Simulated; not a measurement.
Here is a calculation.

The input input.yaml:

```yaml
crystal:
  lattice:
    - [-1.9008, 1.9008, 3.3893]
    - [1.9008, -1.9008, 3.3893]
    - [1.9008, 1.9008, -3.3893]
  atoms:
    - { symbol: Ba, position: [0.0, 0.0, 0.0] }
    - { symbol: O, position: [0.6093, 0.6093, 0.0] }
    - { symbol: O, position: [0.3907, 0.3907, 0.0] }
hamiltonian:
  xc: blyp
  pseudopotentials: { kind: paw }
  dispersion: d4
kpoints:
  mp_grid: { grid: [10, 10, 10] }
scf:
  occupations: { method: fermi_dirac, width: 0.05 }
output:
  forces: true
  stress: true
  eigenvalues: true
  write_density: true
  write_potential: true
  elf: true
  volumetric_format: npy
relax:
  f_tol: 0.01
  max_steps: 40
  cell: { stress_tol: 0.05 }
```

Potentials or basis: built-in PAW.

The run is started by

```bash
$ dft run input.yaml --threads 2 --pin off --max-ram 5632MiB --backend cpu --events-out ev --progress --plain --runs-dir out
```

Task: What does it give for the space group after relaxing (to 0.05 Å)?

Result: I4/mmm (No. 139).

Task: Estimate the relaxed cell.

Result: a = 4.398 Å, b = 4.398 Å, c = 4.398 Å, α = 128.13°, β = 128.13°, γ = 76.41°.

Task: Predict the band gap on the k mesh.

Result: 2.58 eV, direct.

Task: Predict the relaxed volume.

Result: 17.04 Å³/atom.

The path:
| step | energy change (eV) | largest force (eV/Å) | volume (Å³) |
| --- | --- | --- | --- |
| 1 | 0.0000 | 0.5736 | 48.98 |
| 2 | -0.0191 | 0.1134 | 51.08 |
| 3 | -0.0202 | 0.0007 | 50.96 |
| 4 | -0.0203 | 0.0017 | 50.97 |
| 5 | -0.0287 | 0.0013 | 50.97 |
| 6 | -0.0283 | 0.0009 | 51.13 |
| 7 | -0.0290 | 0.0007 | 51.13 |

Caveat: the plane-wave basis is chosen anew once the cell has moved, so the energies of steps on either side of that aren't comparable; the pressure holds a Pulay correction of +0.6 GPa for the finite cutoff; spin-orbit coupling is left out, which moves the levels of the heavy elements; the PAW data sets come from PBE, with cores solved anew for the run's functional, which leaves a small shift of forces and pressure. BLYP gaps usually lie below the measured ones, often by a third to a half.
